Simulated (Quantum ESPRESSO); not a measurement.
Crystal: AgAu.

```xyz
2
Lattice="2.9352 0.0000 0.0000 -1.4676 2.5419 0.0000 0.0000 0.0000 4.6969" Properties=species:S:1:pos:R:3 pbc="T T T"
Au    1.4676    0.8473    0.0000
Ag    0.0000    0.0000    2.3485
```

The cell comes from a database or a generator and needn't be the stable form of this composition.

* Program: Quantum ESPRESSO 7.5
* Task: relaxation of cell and atoms
* Functional: PBEsol
* Dispersion: D3(BJ)
* Potentials or basis: GBRV 1.5 PBEsol
* Cutoff: 762 eV
* Density cutoff: 6095 eV
* k mesh: 10 × 10 × 6
* Occupations: fermi-dirac, width 0.05 eV
* Spin: no spin polarisation

At the start: pressure -9.3 GPa; volume 17.52 Å³/atom.

Q: How do energy, volume and symmetry change on relaxing?

A: Over 6 steps the energy falls by 37.2 meV/atom and the volume is 16.34 Å³/atom (-6.7 %); space group P-6m2 (No. 187, to 0.05 Å).

Step by step:
```tsv
step	energy change (eV)	largest force (eV/Å)	pressure (GPa)	volume (Å³)
1	0.0000	0.0000	-9.30	35.04
2	-0.0374	0.0000	-6.83	34.29
3	-0.0711	0.0000	1.38	32.41
4	-0.0728	0.0000	0.01	32.67
5	-0.0733	0.0000	-0.09	32.69
6	-0.0745	0.0000	-0.09	32.68
```

Final structure:
```xyz
2
Lattice="2.8474 0.0000 0.0000 -1.4237 2.4659 0.0000 0.0000 0.0000 4.6547" Properties=species:S:1:pos:R:3 pbc="T T T"
Au    1.4237    0.8220    0.0000
Ag    0.0000    0.0000    2.3273
```

Caveat: pairwise dispersion overbinds metals, which lowers pressure and volume.

The PBEsol+D3(BJ) cell relaxation behind this (2 atoms in its input) needed 1.9 min on 2 MPI ranks of Arm Neoverse V2. The host was shared with other jobs, which can slow a run.
